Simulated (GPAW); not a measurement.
Crystal: BaF2 (Frankdicksonite).

```
CELL_PARAMETERS angstrom
0.00000 3.10005 3.10005
3.10005 0.00000 3.10005
3.10005 3.10005 0.00000
ATOMIC_POSITIONS crystal
Ba 0.00000 0.00000 0.00000
F 0.75000 0.75000 0.75000
F 0.25000 0.25000 0.25000
```

* Program: GPAW 26.7.0
* Task: single point
* Functional: PBE
* Potentials or basis: GPAW PAW data sets (gpaw-data 1.2.1)
* Cutoff: 800 eV
* Basis: pw
* k mesh: 8 × 8 × 8
* Occupations: fermi-dirac, width 0.05 eV
* Spin: no spin polarisation

On this cell: pressure 1.0 GPa; largest force zero by symmetry; band gap on the k mesh 6.78 eV, indirect (least direct gap 6.87 eV).

The same run follows on a disturbed copy (atoms moved at random, drawn with an rms of 0.05 Å):

```
Ba F
1.0
     0.00000    3.10005    3.10005
     3.10005    0.00000    3.10005
     3.10005    3.10005    0.00000
Ba F
1 2
Direct
  0.01209 0.01108 0.98309
  0.75274 0.75754 0.74234
  0.23943 0.25306 0.25909
```

What changes?

The energy moves by +5.5 meV/atom; pressure 1.2 GPa; largest force 0.305 eV/Å; band gap on the k mesh 6.78 eV, indirect (least direct gap 6.82 eV).

Forces in eV/Å, atoms in the order of the input:
```
Ba   0.147  0.052 -0.258
F    0.013  0.019  0.008
F   -0.160 -0.071  0.250
```

Stress tensor (GPa, compression positive):
```
 1.23  0.47 -0.21
 0.47  1.24 -0.34
-0.21 -0.34  1.19
```

Caveats: spin-orbit coupling is left out, which moves the levels of the heavy elements.

A k mesh can miss the band edges.

Time and hardware: of two timed runs behind this (PBE single point; inputs of 3 atoms), the shorter took 34 s of wall time and the longer 4.9 min, on one thread of Arm Neoverse V2. The hosts were shared, so the times are rough.
